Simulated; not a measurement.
A (111) slab of W3N4 (Pm-3m (No. 221)), 9 planes, outer planes W (top) and W (bottom), with 31 atoms (W15N16) in a surface cell of A = 30.789 Å², as cut from the bulk:

```xyz
31
Lattice="5.9625 0.0000 0.0000 -2.9813 5.1637 0.0000 0.0000 0.0000 24.7368" Properties=species:S:1:pos:R:3 pbc="T T T"
W     1.4906    4.3031    7.5000
W    -1.4906    4.3031    7.5000
W     0.0000    1.7212    7.5000
N     0.0000    0.0000    8.7171
N     1.4906    2.5818    8.7171
N     2.9813    0.0000    8.7171
N    -1.4906    2.5818    8.7171
W     1.4906    0.8606    9.9342
W     4.4719    0.8606    9.9342
W     2.9813    3.4425    9.9342
N     2.9813    1.7212   11.1513
N    -1.4906    4.3031   11.1513
N     0.0000    1.7212   11.1513
N     1.4906    4.3031   11.1513
W    -1.4906    2.5818   12.3684
W     1.4906    2.5818   12.3684
W     2.9813    0.0000   12.3684
N     0.0000    3.4425   13.5855
N     4.4719    0.8606   13.5855
N     2.9813    3.4425   13.5855
N     1.4906    0.8606   13.5855
W     1.4906    4.3031   14.8026
W    -1.4906    4.3031   14.8026
W     0.0000    1.7212   14.8026
N     0.0000    0.0000   16.0197
N     1.4906    2.5818   16.0197
N     2.9813    0.0000   16.0197
N    -1.4906    2.5818   16.0197
W     1.4906    0.8606   17.2368
W     4.4719    0.8606   17.2368
W     2.9813    3.4425   17.2368
```

Method: DFT PBE, scalar-relativistic, plane waves, PAW. Cutoff 420 eV; k points 6×6×1 on the computed 31-atom cell (Γ-centred); Gaussian smearing, width 0.10 eV; no spin polarisation. The cell repeats along c with a dipole correction in the vacuum.

The relaxed slab holds 4 formula units of W₃N₄ and 3 further W. Against those formula units in the bulk and the further W in its standard state it lies 11.808 eV higher. The formation energy of W₃N₄ from the standard states is -0.296 eV a formula unit (uncorrected, no zero-point or thermal terms).

(1) Over what range can the chemical potential of W vary, and what is the surface energy at both ends?

(2) How does its energy depend on growth conditions?

Results:

(1) In contact with the bulk, 3μ(W) + 4μ(N) is fixed. With Δμ counted from the standard states, Δμ(W) ≤ 0 keeps elemental W from forming, and Δμ(N) ≤ 0 requires Δμ(W) ≥ ΔH/3 = -0.099 eV. Other compounds of W and N can narrow this range. Then γ, the mean of both faces, = [11.808 eV − 3.00·Δμ(W)]/(2A). At the W-rich end (Δμ = 0): 11.808/(2 × 30.789) × 16.02 = 3.07 J/m². At the W-poor end: (11.808 + 0.297)/(2 × 30.789) × 16.02 = 3.15 J/m².

(2) It carries an excess of W, so its energy falls by 0.78 J/m² for each eV that μ(W) rises: W-rich conditions lower it; whether it appears depends on the other terminations.

Cost: 6 of the runs behind this needed 3.5 s to 2.5 min of wall time each (median 8.9 s), on 1 to 4 threads of Intel Xeon 6975P-C (Granite Rapids) or Intel Xeon Platinum 8259CL (Skylake/Cascade Lake), where recorded. Of these: PBE single point (2 runs, 7 to 31 atoms), 3.6 to 21 s each on 4 threads; PBE cell relaxation (7 atoms), 14 s on 2 threads; PBE relaxation (31 atoms), 2.5 min on 4 threads. Launch command of the longest: `dft run input.yaml --threads 4 --pin off --max-ram 10240MiB --backend cpu --events-out ev --progress --plain --runs-dir out`. Each time covers all that its run computed. Some hosts were shared, and the program was a development build.
